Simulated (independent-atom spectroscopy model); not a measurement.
Simulated for a thin foil from relativistic binary-encounter-Bethe cross sections with tabulated yields, Coster-Kronig feeding and branching; no absorption or detector response. Only a fixed set of main lines is modelled (Kα, Kβ; from Sc Lℓ, Lη, Lα, Lβ1-4,6,15, Lγ1-3; from Gd Mα and Mβ, which are rough), and Siegbahn partners within 80 eV are merged at their weighted mean. Lines under 0.5 % are left out. Conditions: 200 keV beam, spectrum up to 10 keV.

Question: Which composition gives this spectrum?

| energy (keV) | relative intensity |
| --- | --- |
| 0.525 | 100.0 |
| 0.743 | 6.6 |
| 0.760 | 1.7 |
| 0.851 | 88.7 |
| 0.868 | 24.4 |
| 0.940 | 4.7 |
| 1.037 | 2.4 |
| 1.068 | 0.91 |
| 1.188 | 49.0 |
| 1.219 | 20.7 |
| 1.291 | 2.7 |
| 7.472 | 95.0 |
| 8.265 | 12.9 |
| 9.876 | 41.2 |

In this model the signal per atom, relative to the largest, is 0.510 for the peak at 0.525, 0.970 for the peak at 7.472, 1.00 for the peak at 1.188.

A. Ni₂Ge₃O₅
B. Ni₂GeO₄
C. Ni₂GeO₆
D. Ni₂GeO

Answer: B. Assignments: 0.525 O Kα1,2, 0.743 Ni Lℓ, 0.760 Ni Lη, 0.851 Ni Lα1,2, 0.868 Ni Lβ1, 0.940 Ni Lβ3,4, 1.037 Ge Lℓ, 1.068 Ge Lη, 1.188 Ge Lα1,2, 1.219 Ge Lβ1, 1.291 Ge Lβ3,4, 7.472 Ni Kα1,2, 8.265 Ni Kβ1,3, 9.876 Ge Kα1,2. Intensity over signal per atom gives O 100.0/0.510 ≈ 200, Ni 95.0/0.970 ≈ 98, Ge 49.0/1.00 ≈ 49, in the ratio 4 : 2 : 1.
